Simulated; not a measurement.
**HC: where the heat goes in a short trajectory**

All numbers below come from DFT PBE+D3(BJ), scalar-relativistic, plane waves, PAW. The runs took a 420 eV cutoff, a shifted (0.5, 0.5, 0.5 steps) 2×2×2 mesh and Fermi–Dirac smearing (0.02 eV). The mesh is coarse. No spin polarisation.

16 atoms start on the lattice sites below (V = 107.9 Å³, 1.00 times the source cell's; static pressure 0.45 GPa, largest force component 0.17 eV/Å) with velocities drawn for 200 K; Nosé–Hoover thermostat aiming at the same temperature, fixed cell, 150 steps of 0.25 fs.

```yaml
crystal:
  lattice:
    - [0.00000, 0.00000, -4.87345]
    - [2.52817, -4.37891, 0.00000]
    - [-5.05634, 0.00000, 0.00000]
  atoms:
    - { symbol: H, position: [0.22617, 0.16667, 0.33333] }
    - { symbol: H, position: [0.22617, 0.66667, 0.33333] }
    - { symbol: H, position: [0.22617, 0.16667, 0.83333] }
    - { symbol: H, position: [0.22617, 0.66667, 0.83333] }
    - { symbol: H, position: [0.77383, 0.33333, 0.16667] }
    - { symbol: H, position: [0.77383, 0.83333, 0.16667] }
    - { symbol: H, position: [0.77383, 0.33333, 0.66667] }
    - { symbol: H, position: [0.77383, 0.83333, 0.66667] }
    - { symbol: C, position: [0.45292, 0.16667, 0.33333] }
    - { symbol: C, position: [0.45292, 0.66667, 0.33333] }
    - { symbol: C, position: [0.45292, 0.16667, 0.83333] }
    - { symbol: C, position: [0.45292, 0.66667, 0.83333] }
    - { symbol: C, position: [0.54708, 0.33333, 0.16667] }
    - { symbol: C, position: [0.54708, 0.83333, 0.16667] }
    - { symbol: C, position: [0.54708, 0.33333, 0.66667] }
    - { symbol: C, position: [0.54708, 0.83333, 0.66667] }
```

| t (fs) | T (K) | kinetic energy (meV/atom) | potential energy over the first frame (meV/atom) | P with the kinetic part (GPa) |
| --- | --- | --- | --- | --- |
| 0.0 | 200 | 24.2 | 0.0 | 0.86 |
| 2.5 | 139 | 16.9 | 7.4 | -0.42 |
| 5.0 | 85 | 10.3 | 14.0 | -1.37 |
| 7.5 | 55 | 6.7 | 17.6 | -0.33 |
| 10.0 | 78 | 9.4 | 14.9 | 0.99 |
| 12.5 | 130 | 15.7 | 8.6 | 0.28 |
| 15.0 | 94 | 11.4 | 12.9 | -1.33 |
| 17.5 | 77 | 9.3 | 15.1 | -1.55 |
| 20.0 | 46 | 5.5 | 18.9 | 0.36 |
| 22.5 | 92 | 11.2 | 13.3 | 1.40 |
| 25.0 | 134 | 16.2 | 8.4 | 0.18 |
| 27.5 | 137 | 16.6 | 8.1 | -1.44 |
| 30.0 | 132 | 15.9 | 8.9 | -1.03 |
| 32.5 | 91 | 11.0 | 13.9 | 0.97 |
| 35.0 | 119 | 14.4 | 10.6 | 1.19 |
| 37.5 | 106 | 12.8 | 12.3 | -0.64 |

T counts 3N − 3 degrees of freedom. Means over every step of the second half, not only the rows shown: T = 107 K, kinetic energy 13.0 meV/atom, potential energy 11.7 meV/atom, P = 0.17 GPa.

Problem. Does the potential energy follow equipartition for harmonic vibrations?

Solution. In a harmonic crystal each vibration holds as much potential as kinetic energy on average, here 13.0 meV/atom. The run has 11.7, a ratio of 0.90. That is near one, as for a crystal vibrating about its sites. So short a run gives a rough mean. T is still well under the temperature that the thermostat aims for.

Problem. Split the rise of pressure into the kinetic part and the rest. Can a thermal Grüneisen parameter be estimated?

Solution. The program counts the kinetic part as N k_B T/V = 0.22 GPa. The pressure lies -0.28 GPa over the static one in all, so the forces add -0.50 GPa. For a harmonic mode with ω ∝ V^(−γ) and an amplitude that scales with the cell, the forces add (2γ − 2/3)U/V, which needs no equipartition; when U equals the kinetic energy K, this and the kinetic part 2K/(3V) sum to the Mie–Grüneisen γE_th/V. With U = N × 11.7 meV, γ = 1/3 + V ΔP_forces/(2U) = -0.56, for harmonic vibrations a mean over the modes weighted by their potential energy, for uniform scaling of the cell (in a layered or otherwise anisotropic crystal this differs from γ under hydrostatic pressure). Most solids fall between 1 and 3, and tetrahedral, framework and layered ones often lower; anharmonic motion and pressure swings in a cell of 16 atoms make this value uncertain by tenths or more.

Cost: 1 run of about 1.7 core-minutes (earlier runs that led there not counted), on Intel Xeon 6975P-C (Granite Rapids) (shared hosts).